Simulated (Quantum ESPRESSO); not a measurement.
# YTl (Pm-3m) in Quantum ESPRESSO: reference runs, part 2 of 2

Quantum ESPRESSO 7.5. Earlier steps stand in the parts before.

### 3 Single point, PBE (atoms moved at random, drawn with an rms of 0.05 Å)

Contents of pw.in:

```
&CONTROL
  calculation = 'scf'
  prefix = 'pwscf'
  outdir = './tmp'
  pseudo_dir = './pseudo'
  tprnfor = .true.
  tstress = .true.
  disk_io = 'nowf'
/
&SYSTEM
  ibrav = 0
  nat = 2
  ntyp = 2
  ecutwfc = 55
  ecutrho = 440
  nbnd = 19
  occupations = 'smearing'
  smearing = 'fd'
  degauss = 0.00367493
/
&ELECTRONS
  conv_thr = 4d-10
  electron_maxstep = 120
  mixing_beta = 0.5
/
ATOMIC_SPECIES
Tl   204.3800 Tl_pbe_v1.2.uspp.F.UPF
Y     88.9058 Y_pbe_v1.uspp.F.UPF
CELL_PARAMETERS angstrom
   3.7510000000    0.0000000000    0.0000000000
   0.0000000000    3.7510000000    0.0000000000
   0.0000000000    0.0000000000    3.7510000000
ATOMIC_POSITIONS crystal
Tl     0.0109550000   -0.0049560000    0.0076790000
Y      0.4940220000    0.5038780000    0.4943500000
K_POINTS automatic
7 7 7 0 0 0
```

Potentials or basis: SSSP 1.3 efficiency PBE.

On the command line:

```sh
OMP_NUM_THREADS=1 pw.x -in pw.in > pw.out
```

pw.out:

```text
This program is part of the open-source Quantum ESPRESSO suite
     for quantum simulation of materials; please cite
[... 6 lines left out ...]
     --------------------
     sticks:   dense  smooth     PW     G-vecs:    dense   smooth      PW
     Sum        1757     877    261                55467    19549    3119

     Using Slab Decomposition

     bravais-lattice index     =            0
     lattice parameter (alat)  =       7.0884  a.u.
     unit-cell volume          =     356.1540 (a.u.)^3
     number of atoms/cell      =            2
     number of atomic types    =            2
     number of electrons       =        24.00
     number of Kohn-Sham states=           19
     kinetic-energy cutoff     =      55.0000  Ry
     charge density cutoff     =     440.0000  Ry
     scf convergence threshold =      4.0E-10
     mixing beta               =       0.5000
     number of iterations used =            8  plain     mixing
     Exchange-correlation= SLA  PW   PBE  PBE
                           (   1   4   3   4   0   0   0)

     celldm(1)=   7.088363  celldm(2)=   0.000000  celldm(3)=   0.000000
     celldm(4)=   0.000000  celldm(5)=   0.000000  celldm(6)=   0.000000

     crystal axes: (cart. coord. in units of alat)
               a(1) = (   1.000000   0.000000   0.000000 )
               a(2) = (   0.000000   1.000000   0.000000 )
               a(3) = (   0.000000   0.000000   1.000000 )

     reciprocal axes: (cart. coord. in units 2 pi/alat)
               b(1) = (  1.000000  0.000000  0.000000 )
               b(2) = (  0.000000  1.000000  0.000000 )
               b(3) = (  0.000000  0.000000  1.000000 )

     PseudoPot. # 1 for Tl read from file:
     Tl_pbe_v1.2.uspp.F.UPF
     Pseudo is Ultrasoft + core correction, Zval = 13.0
     Generated by new atomic code, or converted to UPF format
     Using radial grid of  899 points,  6 beta functions with:
                l(1) =   0
                l(2) =   0
                l(3) =   1
                l(4) =   1
                l(5) =   2
                l(6) =   2
     Q(r) pseudized with  6 coefficients,  rinner =    1.100   1.100   1.100
                                                       1.100   1.100

     PseudoPot. # 2 for Y  read from file:
     Y_pbe_v1.uspp.F.UPF
     Pseudo is Ultrasoft + core correction, Zval = 11.0
     Generated by new atomic code, or converted to UPF format
     Using radial grid of  885 points,  6 beta functions with:
                l(1) =   0
                l(2) =   0
                l(3) =   1
                l(4) =   1
                l(5) =   2
                l(6) =   2
     Q(r) pseudized with  6 coefficients,  rinner =    1.200   1.200   1.200
                                                       1.200   1.200

     atomic species   valence    mass     pseudopotential
     Tl               13.00   204.38000     Tl( 1.00)
     Y                11.00    88.90580     Y ( 1.00)

     No symmetry found

   Cartesian axes

     site n.     atom                  positions (alat units)
         1        Tl     tau(   1) = (   0.0109550  -0.0049560   0.0076790  )
         2        Y      tau(   2) = (   0.4940220   0.5038780   0.4943500  )

     number of k points=   172  Fermi-Dirac smearing, width (Ry)=  0.0037

     Number of k-points >= 100: set verbosity='high' to print them.

     Dense  grid:    55467 G-vectors     FFT dimensions: (  48,  48,  48)

     Smooth grid:    19549 G-vectors     FFT dimensions: (  36,  36,  36)

     Check: negative core charge=   -0.000002

     Initial potential from superposition of free atoms

     starting charge      23.9907, renormalised to      24.0000

     negative rho (up, down):  9.315E-02 0.000E+00
     Starting wfcs are   22 randomized atomic wfcs

     Self-consistent Calculation

     iteration #  1     ecut=    55.00 Ry     beta= 0.50
     Davidson diagonalization with overlap
     ethr =  1.00E-02,  avg # of iterations =  2.8

     Threshold (ethr) on eigenvalues was too large:
     Diagonalizing with lowered threshold

     Davidson diagonalization with overlap
     ethr =  1.15E-04,  avg # of iterations =  5.8

     negative rho (up, down):  9.361E-02 0.000E+00

     total energy              =    -232.51141848 Ry
     estimated scf accuracy    <       0.03278183 Ry

     iteration #  2     ecut=    55.00 Ry     beta= 0.50
     Davidson diagonalization with overlap
     ethr =  1.37E-04,  avg # of iterations =  2.0

     negative rho (up, down):  9.441E-02 0.000E+00

     total energy              =    -232.51762999 Ry
     estimated scf accuracy    <       0.00304481 Ry

     iteration #  3     ecut=    55.00 Ry     beta= 0.50
     Davidson diagonalization with overlap
     ethr =  1.27E-05,  avg # of iterations =  2.8

     negative rho (up, down):  9.498E-02 0.000E+00

     total energy              =    -232.51824741 Ry
     estimated scf accuracy    <       0.00038762 Ry

     iteration #  4     ecut=    55.00 Ry     beta= 0.50
     Davidson diagonalization with overlap
     ethr =  1.62E-06,  avg # of iterations =  3.4
[... 37 lines left out ...]
     negative rho (up, down):  9.541E-02 0.000E+00

     total energy              =    -232.51830659 Ry
     estimated scf accuracy    <       0.00000002 Ry

     iteration #  9     ecut=    55.00 Ry     beta= 0.50
     Davidson diagonalization with overlap
     ethr =  9.67E-11,  avg # of iterations =  3.0

     negative rho (up, down):  9.541E-02 0.000E+00

     total energy              =    -232.51830660 Ry
     estimated scf accuracy    <          5.5E-09 Ry

     iteration # 10     ecut=    55.00 Ry     beta= 0.50
     Davidson diagonalization with overlap
     ethr =  2.29E-11,  avg # of iterations =  2.0

     negative rho (up, down):  9.541E-02 0.000E+00

     End of self-consistent calculation

     Number of k-points >= 100: set verbosity='high' to print the bands.

     the Fermi energy is    12.4445 ev

!    total energy              =    -232.51830660 Ry
     estimated scf accuracy    <          1.6E-10 Ry
     smearing contrib. (-TS)   =      -0.00096131 Ry
     internal energy E=F+TS    =    -232.51734529 Ry

     The total energy is F=E-TS. E is the sum of the following terms:
     one-electron contribution =     -31.33314962 Ry
     hartree contribution      =      31.35472358 Ry
     xc contribution           =     -84.14854519 Ry
     ewald contribution        =    -148.39037406 Ry

     convergence has been achieved in  10 iterations

     negative rho (up, down):  9.541E-02 0.000E+00

     Forces acting on atoms (cartesian axes, Ry/au):

     atom    1 type  1   force =    -0.00574961    0.00300805   -0.00453219
     atom    2 type  2   force =     0.00574961   -0.00300805    0.00453219

     Total force =     0.011193     Total SCF correction =     0.000004

     Computing stress (Cartesian axis) and pressure

     negative rho (up, down):  9.541E-02 0.000E+00
          total   stress  (Ry/bohr**3)                   (kbar)     P=       22.43
   0.00015123  -0.00000434   0.00000650           22.25       -0.64        0.96
  -0.00000434   0.00015371  -0.00000343           -0.64       22.61       -0.51
   0.00000650  -0.00000343   0.00015253            0.96       -0.51       22.44

=------------------------------------------------------------------------------=
   JOB DONE.
=------------------------------------------------------------------------------=
```

It took 2.3 min on 1 thread of Arm Neoverse V1, shared host; peak memory 0.34 GiB.

Results:

| Property | Result |
| --- | --- |
| Free energy | -3163.5727 eV |
| Pressure | 2.2 GPa |
| Largest force | 0.204 eV/Å |
| Band gap on the k mesh | none (metal or under the smearing width) |

Forces on the atoms (eV/Å):
```
Tl  -0.148  0.077 -0.117
Y    0.148 -0.077  0.117
```

Stress tensor (GPa, compression positive):
```
 2.22 -0.06  0.10
-0.06  2.26 -0.05
 0.10 -0.05  2.24
```

Levels at points of the mesh, in eV from the Fermi level:
```tsv
k point	band 9	band 10	band 11	band 12	band 13	band 14	band 15	band 16
(0.00, 0.00, 0.00)	-11.53	-9.05	-0.16	-0.15	3.05	3.08	3.10	3.52
```

Spin-orbit coupling is left out, which matters for the levels of Tl.
